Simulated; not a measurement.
# ZrO2: random displacements

The task, for ZrO2: see what random moves of the atoms cost.

The COD entry's cell or inner coordinates are ideal or old and differ from later refinements, so a difference from it is no clean test against experiment.

Computed with an electronic-structure code (DFT PBEsol, scalar-relativistic, plane waves, PAW, unless a step's input says otherwise).

2 further runs of the same task are left out: 2 set aside as unsound or not needed.

### 1 The structure to begin with

Symmetry: Fm-3m, No. 225, cubic system. Conventional cell: a = 5.064 Å, b = 5.064 Å, c = 5.064 Å, α = 90.00°, β = 90.00°, γ = 90.00°. Zr (site symmetry m-3m) is surrounded by 8 O at 2.19 Å. Around O (site symmetry -43m) lie 4 Zr at 2.19 Å.

As a file:

```xyz
12
Lattice="5.0643 0.0000 0.0000 0.0000 -5.0643 0.0000 0.0000 0.0000 -5.0643" Properties=species:S:1:pos:R:3 pbc="T T T"
Zr    0.0000   -5.0643   -5.0643
Zr    2.5321   -2.5321   -5.0643
Zr    2.5321   -5.0643   -2.5321
Zr    0.0000   -2.5321   -2.5321
O     1.2661   -1.2661   -1.2661
O     3.7982   -3.7982   -1.2661
O     3.7982   -1.2661   -3.7982
O     1.2661   -3.7982   -3.7982
O     3.7982   -3.7982   -3.7982
O     1.2661   -1.2661   -3.7982
O     1.2661   -3.7982   -1.2661
O     3.7982   -1.2661   -1.2661
```

It is built from the cell relaxed beforehand with the same method (10.82 Å³/atom).

### 2 The reference cell

The cell is repeated 4 times, 12 atoms in all. Reference values: F = -21022.5132 eV; pressure -0.03 GPa; largest force 0.000 eV/Å; gap on the mesh 3.33 eV. It was computed beforehand with the settings of the runs below.

### 3 The scan: random displacements

All atoms are moved at random with no net shift, in some cells together with a random strain.

### 4 At rms move = 0.098 Å

File input.yaml:

```yaml
crystal:
  lattice:
    - [5.0642505129, 0.0, 0.0]
    - [0.0, -5.0642505129, 0.0]
    - [0.0, 0.0, -5.0642505129]
  atoms:
    - { symbol: Zr, position: [-0.0103230004, 0.9968599169, 1.010105987] }
    - { symbol: Zr, position: [0.5077396009, 0.4931295846, 1.0114369376] }
    - { symbol: Zr, position: [0.5047390902, 0.9970519224, 0.4726426322] }
    - { symbol: Zr, position: [-0.0225243395, 0.5242767836, 0.517647396] }
    - { symbol: O, position: [0.2548696134, 0.2408193941, 0.2402545055] }
    - { symbol: O, position: [0.7510222858, 0.7424429369, 0.2487705785] }
    - { symbol: O, position: [0.7578854419, 0.2570613171, 0.7627858999] }
    - { symbol: O, position: [0.2466913709, 0.7366139511, 0.7465446317] }
    - { symbol: O, position: [0.7501099354, 0.7467677927, 0.7592724603] }
    - { symbol: O, position: [0.2345879071, 0.2523466583, 0.7569375846] }
    - { symbol: O, position: [0.2626938596, 0.7585060649, 0.2365270813] }
    - { symbol: O, position: [0.7625082347, 0.2541236775, 0.2370743055] }
basis:
  ecutwfc: 420
kpoints:
  mp_grid: { grid: [6, 6, 6] }
hamiltonian:
  xc: pbesol
scf:
  occupations: { method: gaussian, width: 0.05 }
output:
  forces: true
  stress: true
  eigenvalues: true
```

Output, cut to the lines that bear on the results:

```text
Warning: RAYON_NUM_THREADS=1 ignored (pool sized by the plan → 1); use --threads N
[...]
Pseudopotentials: kind: paw
Pseudopotential: Zr, paw, valence charge 12, recommended cutoff 420 eV (normal), Zr.paw
Pseudopotential: O, paw, valence charge 6, recommended cutoff 420 eV (normal), O.paw
Functional definition: PBEsol
[...]
Crystal: 12 atoms, lattice volume = 129.881 Å³
Basis set: ecut = 420 eV, 2517 PW (Γ), exchange–correlation on 72×72×72 points (8 copies of the dense FFT grid, shifted against one another)
Bands: 60, of which v1, the nominal top of the filled ones, is band 48 counted from 1 (47 counted from 0)
Symmetry: 1 space group operations
Space group: P1 (ITA 1), of the structure as read, at distance tolerance 5.1e-5 Å
k-points: 112 of 216 (time reversal used)
[...]
SCF iter   1: F=—  HF=-21021.636962 eV  |F-HF|=—  |Δ(HF+E_count)|=         —  Δρ=1.69e-2  dr2=2.97e-1  ethr=1.77e-3  ⟨swp⟩=6.1  Hψ=26135  notcnv=0
[...]
SCF iter   8: F=-21021.561393 eV  HF=-21021.561393 eV  |F-HF|=4.19e-8  |Δ(HF+E_count)|=   8.57e-9  Δρ=8.64e-6  dr2=6.77e-8  ethr=1.04e-10  ⟨swp⟩=3.0  Hψ=27255  notcnv=0
[...]
SCF converged after 8 iterations
Free energy (F): -21021.561393 eV
[...]
E sigma→0 (E₀):  -21021.561393 eV
Fermi energy:    14.074513 eV
[...]
--- Forces (eV/Å), atoms counted from 1 ---
  atom   1  Zr     2.32872323    -1.00935026     1.86675322
  atom   2  Zr    -2.13443544     0.85363969     1.80253945
  atom   3  Zr    -1.89407099    -1.05773927    -1.85050628
  atom   4  Zr     2.63365926     2.06136141    -0.96833551
  atom   5  O      0.57948860    -0.50590257    -0.97826576
  atom   6  O      0.10121640    -0.66777460    -0.58992048
  atom   7  O     -1.06192294     0.38493319     1.41044215
  atom   8  O      0.30246371    -0.84634104     0.57403479
[...]
--- Stress (GPa, compression-positive) ---
        3.356124       1.774719      -0.429065
        1.774719       4.389355       0.974487
       -0.429066       0.974487       4.078263
  P = ⅓ Tr σ = 3.9412 GPa (39.412 kbar)
--- Band table (eV; the first three rows and the last of 112) ---
[...]
```

Run time: 97 s. Hardware: 1 thread of an Arm CPU, shared host; peak memory 0.78 GiB.

### 5 At rms move = 0.507 Å

File input.yaml:

```yaml
crystal:
  lattice:
    - [5.274184932, 0.0472193764, -0.3044571605]
    - [-0.0472193764, -5.1811592866, 0.0256432169]
    - [0.3044571605, 0.0256432169, -4.6311803749]
  atoms:
    - { symbol: Zr, position: [-0.0209156152, 1.0650623063, 0.9542237692] }
    - { symbol: Zr, position: [0.511851602, 0.5227561606, 0.9740469309] }
    - { symbol: Zr, position: [0.4764615172, 1.0332624136, 0.4572817097] }
    - { symbol: Zr, position: [0.0090212898, 0.5312809184, 0.5722229511] }
    - { symbol: O, position: [0.2882637129, 0.1490169546, 0.1378421075] }
    - { symbol: O, position: [0.7449571182, 0.8504938815, 0.2472469227] }
    - { symbol: O, position: [0.7304180259, 0.1889515597, 0.876765217] }
    - { symbol: O, position: [0.1586342226, 0.6653429896, 0.6968892101] }
    - { symbol: O, position: [0.7848245346, 0.7932414305, 0.7801781474] }
    - { symbol: O, position: [0.2159390327, 0.2291336888, 0.7883668563] }
    - { symbol: O, position: [0.3338360566, 0.6931334807, 0.3318026111] }
    - { symbol: O, position: [0.7667085029, 0.2783242157, 0.1831335671] }
basis:
  ecutwfc: 420
kpoints:
  mp_grid: { grid: [6, 6, 6] }
hamiltonian:
  xc: pbesol
scf:
  occupations: { method: gaussian, width: 0.05 }
output:
  forces: true
  stress: true
  eigenvalues: true
```

Output, cut to the lines that bear on the results:

```text
Warning: RAYON_NUM_THREADS=1 ignored (pool sized by the plan → 1); use --threads N
[...]
Pseudopotentials: kind: paw
Pseudopotential: Zr, paw, valence charge 12, recommended cutoff 420 eV (normal), Zr.paw
Pseudopotential: O, paw, valence charge 6, recommended cutoff 420 eV (normal), O.paw
Functional definition: PBEsol
[...]
Crystal: 12 atoms, lattice volume = 126.060 Å³
Basis set: ecut = 420 eV, 2461 PW (Γ), exchange–correlation on 72×72×64 points (8 copies of the dense FFT grid, shifted against one another)
Bands: 60, of which v1, the nominal top of the filled ones, is band 48 counted from 1 (47 counted from 0)
Symmetry: 1 space group operations
Space group: P1 (ITA 1), of the structure as read, at distance tolerance 5.0e-5 Å
k-points: 112 of 216 (time reversal used)
[...]
SCF converged after 11 iterations
Free energy (F): -20980.521827 eV
[...]
E sigma→0 (E₀):  -20980.520276 eV
Entropy (-TS):   -0.003103 eV (-0.259 meV/atom)
Fermi energy:    15.552014 eV
[...]
--- Forces (eV/Å), atoms counted from 1 ---
  atom   1  Zr     7.97185474    21.53232606   -10.38292616
  atom   2  Zr     0.33473260    -0.32370565    -1.66104779
  atom   3  Zr     1.96168123    -1.14524525     0.62085806
  atom   4  Zr   -56.27022307    47.28504089    45.71506295
  atom   5  O      4.56496579    -0.41338881   -10.14522481
  atom   6  O      1.31588980     3.99627466    -2.53509528
  atom   7  O    -21.38906862    -9.88507675    19.44413981
  atom   8  O     56.66156194   -46.95829323   -49.17902050
[...]
--- Stress (GPa, compression-positive) ---
      147.360379     -41.959402     -35.708273
      -41.959403      93.214853      31.908574
      -35.708273      31.908569     127.946578
  P = ⅓ Tr σ = 122.8406 GPa (1228.406 kbar)
--- Band table (eV; the first three rows and the last of 112) ---
[...]
```

It took 2 min on 1 thread of an Arm CPU, shared host; peak memory 0.77 GiB.

### 6 rms move = 0.276 Å

File input.yaml:

```yaml
crystal:
  lattice:
    - [5.0642505129, 0.0, 0.0]
    - [0.0, -5.0642505129, 0.0]
    - [0.0, 0.0, -5.0642505129]
  atoms:
    - { symbol: Zr, position: [0.0499637205, 1.0273674396, 1.0211731525] }
    - { symbol: Zr, position: [0.4502536265, 0.5229427258, 0.9353946034] }
    - { symbol: Zr, position: [0.4970783906, 1.0048527879, 0.4625073429] }
    - { symbol: Zr, position: [0.0443334956, 0.4997207819, 0.4917093805] }
    - { symbol: O, position: [0.1965857385, 0.2423711512, 0.2296931405] }
    - { symbol: O, position: [0.7260512093, 0.7079434334, 0.3173482859] }
    - { symbol: O, position: [0.7473339069, 0.2799092118, 0.7451129629] }
    - { symbol: O, position: [0.2252579025, 0.7568678987, 0.7780608007] }
    - { symbol: O, position: [0.8090455765, 0.7480659244, 0.7686859895] }
    - { symbol: O, position: [0.2662819507, 0.2346526724, 0.7520122159] }
    - { symbol: O, position: [0.2025931225, 0.7198333189, 0.248519767] }
    - { symbol: O, position: [0.7852213601, 0.2554726539, 0.2497823583] }
basis:
  ecutwfc: 420
kpoints:
  mp_grid: { grid: [6, 6, 6] }
hamiltonian:
  xc: pbesol
scf:
  occupations: { method: gaussian, width: 0.05 }
output:
  forces: true
  stress: true
  eigenvalues: true
```

Output, cut to the lines that bear on the results:

```text
Warning: RAYON_NUM_THREADS=1 ignored (pool sized by the plan → 1); use --threads N
[...]
Pseudopotentials: kind: paw
Pseudopotential: Zr, paw, valence charge 12, recommended cutoff 420 eV (normal), Zr.paw
Pseudopotential: O, paw, valence charge 6, recommended cutoff 420 eV (normal), O.paw
Functional definition: PBEsol
[...]
Crystal: 12 atoms, lattice volume = 129.881 Å³
Basis set: ecut = 420 eV, 2517 PW (Γ), exchange–correlation on 72×72×72 points (8 copies of the dense FFT grid, shifted against one another)
Bands: 60, of which v1, the nominal top of the filled ones, is band 48 counted from 1 (47 counted from 0)
Symmetry: 1 space group operations
Space group: P1 (ITA 1), of the structure as read, at distance tolerance 5.1e-5 Å
k-points: 112 of 216 (time reversal used)
[...]
SCF converged after 10 iterations
Free energy (F): -21014.057286 eV
[...]
E sigma→0 (E₀):  -21014.057286 eV
Fermi energy:    14.071203 eV
[...]
--- Forces (eV/Å), atoms counted from 1 ---
  atom   1  Zr   -10.73862966     6.07034610     7.23501332
  atom   2  Zr     9.09878744     1.56714963    -4.12521157
  atom   3  Zr     5.69397122     0.05028475    -1.10516951
  atom   4  Zr    -8.43123490     1.23188133    -3.89118014
  atom   5  O     10.19467973    -4.82992356    -6.21339380
  atom   6  O     -2.53479408    -2.05747614     1.26937538
  atom   7  O     -0.74051094     1.27784644     0.47116944
  atom   8  O      2.33957933    -1.05435559     3.90536925
[...]
--- Stress (GPa, compression-positive) ---
       18.910801      -3.591249      -7.372061
       -3.591249      28.891265       7.868758
       -7.372061       7.868758      29.793557
  P = ⅓ Tr σ = 25.8652 GPa (258.652 kbar)
--- Band table (eV; the first three rows and the last of 112) ---
[...]
```

Wall time 1.8 min (1 thread of an Arm CPU, shared host); peak memory 0.78 GiB.

### 7 The scan collected

All points in order; energies are free energies above the reference cell:

```csv
rms move (Å),ΔE (meV/atom),largest force (eV/Å),shortest distance (Å),pressure (GPa),gap on the mesh (eV)
0.000,0.0,0.00,2.19,0.0,3.33
0.098,79.3,3.48,2.02,3.9,2.85
0.276,704.7,14.30,1.69,25.9,1.28
0.507,3499.3,88.51,1.24,122.8,0.00
```

Where the gap reads zero, the mesh chosen for the insulator is on the coarse side.

### 8 Results

```
      quantity                                      value
costliest cell  3499.3 meV/atom at an rms move of 0.507 Å
```

In words: The cost runs from 79.3 to 3499.3 meV/atom. Energy over the square of the rms move lies between 8.2 and 13.6 eV/Å² per atom; a harmonic solid under isotropic random moves would keep it roughly constant, while strain and close contacts change it. The gap on the mesh, 3.33 eV at the start, reads zero at rms move = 0.507. Where forces pass 15 eV/Å atoms stand far too close, the PAW spheres overlap strongly and those numbers are rough.
